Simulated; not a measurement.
The system is HfN.

```
CELL_PARAMETERS angstrom
3.13391 0.00000 0.00000
-1.56695 2.71404 0.00000
0.00000 0.00000 5.41677
ATOMIC_POSITIONS crystal
Hf 0.33333 0.66667 0.25000
Hf 0.66667 0.33333 0.75000
N 0.00000 0.00000 0.50000
N 0.00000 0.00000 0.00000
```

The cell comes from a database or a generator and needn't be the stable form of this composition.

Base run:

* Program: an electronic-structure code
* Functional: LDA
* Potentials or basis: all-electron LAPW, scalar-relativistic
* Cutoff: 315 eV (chosen from the basis error)
* Basis error allowed: 0.002 eV/atom
* k mesh: 10 × 10 × 5
* Occupations: fermi-dirac, width 0.05 eV
* Spin: no spin polarisation

Its results: pressure -8.8 GPa.

Task: The run is repeated on the same cell with these changes: functional from LDA to r2SCAN. What comes out?

Result: Pressure 2.2 GPa.

Timing: of two timed runs behind this (inputs of 4 atoms), the shorter needed 27 s of wall time and the longer 32 s, on 2 threads of Arm Neoverse V1. The hosts were shared, and the program was a development build.
